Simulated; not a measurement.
**How the functional moves the response of AlRh (Pm-3m) (r²SCAN, PBEsol)**

```
Al Rh
1.0
     2.97786    0.00000    0.00000
     0.00000    2.97786    0.00000
     0.00000    0.00000    2.97786
Al Rh
1 1
Direct
  0.00000 0.00000 0.00000
  0.50000 0.50000 0.50000
```

This cell (13.20 Å³ an atom) was relaxed by PAW under r²SCAN, and each functional gets its own cell relaxed so. Quantity: elastic moduli (Hill averages, relaxed ions; θ_D from sound speeds over directions). The structure is a database entry and needn't be the stable phase.

Runs: (1) r²SCAN, all-electron LAPW, scalar-relativistic; k mesh 16×16×16, strains of ±0.008, Fermi-Dirac smearing of 0.050 eV, basis error target 0.5 meV/atom. (2) PBEsol, all-electron LAPW, scalar-relativistic; k mesh 14×14×14, strains of ±0.005, Fermi-Dirac smearing of 0.100 eV, basis error target 0.5 meV/atom.

Under r²SCAN: B = 214 GPa, G = 115 GPa, C11 = 351 GPa, C44 = 125 GPa, ν = 0.272, θ_D = 527 K.

Which way does PBEsol move the volume, and by how much?

a = 2.972 Å, 13.13 Å³ an atom: 0.6 % smaller.

What does PBEsol give for these quantities?

```tsv
quantity	r²SCAN	PBEsol	change
B	214 GPa	211 GPa	-1 %
G	115 GPa	105 GPa	-9 %
C11	351 GPa	327 GPa	-7 %
C44	125 GPa	120 GPa	-4 %
ν	0.272	0.287	+6 %
θ_D	527 K	502 K	-5 %
```

Caveats: responses of metals move with mesh and smearing.

Wall time of the runs with 2 atoms in the input: PBEsol elastic-constant run, 3.8 min on one thread of Intel Xeon Platinum 8488C (Sapphire Rapids); r2SCAN elastic-constant run, 5.4 min on one thread of AMD EPYC 7R43 (Zen 3). Each time covers all that its run computed. The hosts were shared, and the program was a development build.
